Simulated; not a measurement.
# Hf: the effect of target pressure

Crystal: Hf.

```
Hf
1.0
    -1.80500    1.80500    1.80500
     1.80500   -1.80500    1.80500
     1.80500    1.80500   -1.80500
Hf
1
Direct
  0.00000 0.00000 0.00000
```

This isn't the form of Hf at room conditions, which is hcp.

Alike in all runs:

- Program: an electronic-structure code
- Task: relaxation of cell and atoms
- Functional: PBEsol
- Potentials or basis: built-in PAW
- Cutoff: 420 eV (not typed: the program's choice for these potentials)
- k mesh: 10 × 10 × 10
- Occupations: fermi-dirac, width 0.05 eV
- Spin: no spin polarisation

Each run relaxes the cell or the atoms first.

```csv
target pressure,relaxed volume (Å³/atom)
0 GPa,21.30
2 GPa,20.91
5 GPa,20.38
10 GPa,19.59
20 GPa,?
30 GPa,17.28
```

Question: What does the run with target pressure 20 GPa give?

Answer: Relaxed volume 18.25 Å³/atom.

Worked out: In Murnaghan's law V^(-B') rises as a straight line in P. The other rows fit best with B' = 2.7, V0 = 21.30 Å³/atom and B0 = 107 GPa, which gives 18.30 Å³/atom at 20 GPa, against the run's 18.25.

Caveats: the plane-wave basis is chosen anew once the cell has moved, so the energies of steps on either side of that aren't comparable; the PAW data sets come from PBE, with cores solved anew for the run's functional, which leaves a small shift of forces and pressure; the volume moved by over 15 % (some runs).

Runs at the PBE level aren't shown here.

Cost: 6 timed runs behind this (PBEsol cell relaxation) took 2.9 to 3.9 s of wall time each (median 3 s), on 2 threads of Arm Neoverse V2. Launch command: `dft run input.yaml --threads 2 --pin off --max-ram 5632MiB --backend cpu --events-out ev --progress --plain --runs-dir out`. The hosts were shared, and the program was a development build.
